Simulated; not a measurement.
Runs of the program on ZrS. The structure is cubic, space group Fm-3m (No. 225). Conventional cell: a = 5.250 Å, b = 5.250 Å, c = 5.250 Å, α = 90.00°, β = 90.00°, γ = 90.00°. Zr (site symmetry m-3m) has 6 S at 2.62 Å as nearest neighbours. S (site symmetry m-3m) has 6 Zr at 2.62 Å as nearest neighbours.

```csv
task,level,cell,cutoff (eV),points for each segment of the path,gap on the mesh (eV),pressure (GPa),relaxed volume (Å³/atom)
band structure,r2SCAN,as given,500,14,none,-2.0,-
relaxation of cell and atoms,revPBE,relaxed,420,-,none,0.0,18.11
relaxation of cell and atoms,LDA,relaxed,420,-,-,0.0,16.91
band structure,revPBE,as given,420,14,none,(b),-
relaxation of cell and atoms,PBEsol,relaxed,420,-,-,0.0,17.23
band structure,BLYP,as given,420,14,none,(a),-
band structure,PBEsol,as given,420,14,none,-6.5,-
band structure,RPBE,as given,420,14,none,0.8,-
```

Alike in all rows: potentials or basis built-in PAW; no spin polarisation; k mesh 9 × 9 × 9; smearing fermi-dirac 0.05 eV.

Task: Estimate the missing entries.

Result: (a) 5.4; (b) 0.1.

Caveats: the PAW data sets come from PBE, with cores solved anew for the run's functional, which leaves a small shift of forces and pressure; the plane-wave basis is chosen anew once the cell has moved, so the energies of steps on either side of that aren't comparable (some runs).

A k mesh can miss the band edges, and the runs leave out spin-orbit coupling on Zr.

A gap of «none» marks a metal or a gap under the smearing width.

Runs at the PBE level aren't shown here.

Cost: 8 timed runs behind this (inputs of 2 atoms) took 1.6 to 4 s of wall time each (median 2.2 s), on 2 threads of Arm Neoverse V1. For example: BLYP band structure, 1.6 s; PBEsol band structure, 1.6 s; RPBE band structure, 1.6 s; revPBE cell relaxation, 2.7 s; LDA cell relaxation, 3.7 s; r2SCAN band structure, 4 s. Each time covers all that its run computed. The hosts were shared, so the times are rough. The program was a development build.
